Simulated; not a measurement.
Crystal: CsI.

```
CELL_PARAMETERS angstrom
4.56670 0.00000 0.00000
0.00000 4.56670 0.00000
0.00000 0.00000 4.56670
ATOMIC_POSITIONS crystal
Cs 0.00000 0.00000 0.00000
I 0.50000 0.50000 0.50000
```

- Program: an electronic-structure code
- Task: relaxation of cell and atoms
- Functional: PBEsol
- Potentials or basis: built-in PAW
- Cutoff: 420 eV (not typed: the program's choice for these potentials)
- k mesh: 6 × 6 × 6
- Occupations: fermi-dirac, width 0.05 eV
- Spin: no spin polarisation

At the start: volume 47.62 Å³/atom.

Task: How do energy, volume and symmetry change on relaxing?

Result: It ends after 4 steps and the volume is 45.66 Å³/atom (-4.1 %); space group Pm-3m (No. 221, to 0.05 Å).

The path:
| step | energy change (eV) | largest force (eV/Å) | volume (Å³) |
| --- | --- | --- | --- |
| 1 | 0.0000 | 0.0000 | 95.24 |
| 2 | -0.0030 | 0.0000 | 94.02 |
| 3 | -0.0056 | 0.0000 | 91.33 |
| 4 | -0.0054 | 0.0000 | 91.33 |

Final structure:
```yaml
crystal:
  lattice:
    - [4.50332, 0.00000, 0.00000]
    - [0.00000, 4.50332, 0.00000]
    - [0.00000, 0.00000, 4.50332]
  atoms:
    - { symbol: Cs, position: [0.00000, 0.00000, 0.00000] }
    - { symbol: I, position: [0.50000, 0.50000, 0.50000] }
```

Caveat: the plane-wave basis is chosen anew once the cell has moved, so the energies of steps on either side of that aren't comparable; the PAW data sets come from PBE, with cores solved anew for the run's functional, which leaves a small shift of forces and pressure.

Run time: the PBEsol cell relaxation behind this (2 atoms in its input) took 4.1 s (wall time) on 2 threads of AMD EPYC 7R13 (Zen 3), with a peak memory of 0.44 GiB. Command: `dft run input.yaml --threads 2 --pin off --max-ram 5632MiB --backend cpu --events-out ev --progress --plain --runs-dir out`. The host was shared, and the program was a development build.
